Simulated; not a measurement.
# YN: the effect of functional

The system is YN.

```
Y N
1.0
     0.00000    2.64799    2.64799
     2.64799    0.00000    2.64799
     2.64799    2.64799    0.00000
Y N
1 1
Cartesian
  0.0000 0.0000 0.0000
  1.3240 1.3240 1.3240
```

The cell comes from a database or a generator and needn't be the stable form of this composition.

Alike in all runs:

```yaml
Program: an electronic-structure code
Task: single point
Potentials_or_basis: all-electron PAW datasets made for the crystal
k_mesh: 6 × 6 × 6
Occupations: fermi-dirac, width 0.05 eV
Spin: no spin polarisation
```

```csv
functional,cutoff,gap on the mesh (eV),pressure (GPa)
PBE,280 eV (chosen from the basis error),2.04,-1.1
HSE06,310 eV (chosen from the basis error),3.02,-2.8
PBE0,310 eV (chosen from the basis error),?,?
```

Question: What does the run with functional PBE0 give?

Answer: gap on the mesh 3.70 eV; pressure -2.7 GPa.

A k mesh can miss the band edges.

Wall-clock times with 2 atoms in the input: PBE single point, 4.2 s; PBE0 single point, 3.3 min; HSE06 single point, 3.6 min. They ran on one thread of Arm Neoverse V1. This isn't a like-for-like benchmark. The hosts were shared with other jobs. The program was a development build.
